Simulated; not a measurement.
**Stress against strain in NbN**

```
CELL_PARAMETERS angstrom
0.00000 2.19450 2.19450
2.19450 0.00000 2.19450
2.19450 2.19450 0.00000
ATOMIC_POSITIONS crystal
Nb 0.50000 0.50000 0.50000
N 0.00000 0.00000 0.00000
```

Atoms are numbered in the order listed.

The conventional cell has a = 4.389 Å, b = 4.389 Å, c = 4.389 Å, α = 90.00°, β = 90.00°, γ = 90.00°. Nb (atom 1) has 6 N at 2.19 Å as nearest neighbours. N (atom 2) is surrounded by 6 Nb at 2.19 Å.

The cell is COD entry 1538667, as deposited and not checked against the literature; nothing was relaxed.

Theory: DFT, PBEsol, all-electron LAPW, scalar-relativistic.

Numerical set-up: a Γ-centred 14×14×14 k mesh, Fermi–Dirac smearing of 0.08 eV, basis error target 1 meV/atom, no spin polarisation.

The strain is applied along the Cartesian axes of the cell as listed (γ is the engineering shear, twice εxy = εyz = εzx). Fractional coordinates are held (clamped ions).

σ is the change of stress from the unstrained cell, whose pressure is -1.93 GPa (positive in compression); in σ tension is positive, so slopes are stress–strain coefficients at that pressure. In a metal the k mesh adds noise.

Only quantities that a quadratic follows smoothly over the whole series are listed; rougher ones are left out.

```tsv
γ	σxy (GPa)
-0.0200	-1.60
0.0000	0.00
0.0100	0.76
0.0200	1.45
```

(1) Fit the series and read off the stiffness at zero strain.

(2) One run, at γ = -0.0100, is withheld. Predict its row.

## Answers

(1) Least-squares fits y = p0 + p1 x + p2 x² to the rows give σxy (GPa): p1 = 76.4, p2 = -200. So C44 (clamped ions) = 76 GPa.

(2) The fits give -0.78; the run gave -0.79.

Timing: 5 timed runs behind this (inputs of 2 atoms) needed 14 to 45 s of wall time each (median 43 s), on one thread of Intel Xeon 6975P-C (Granite Rapids) or Intel Xeon Platinum 8488C (Sapphire Rapids). Launch command: `dft run input.yaml --threads 1 --pin off --max-ram 3072MiB --backend cpu --events-out ev --progress --plain --runs-dir out`. The hosts were shared, so the times are rough. The program was a development build.
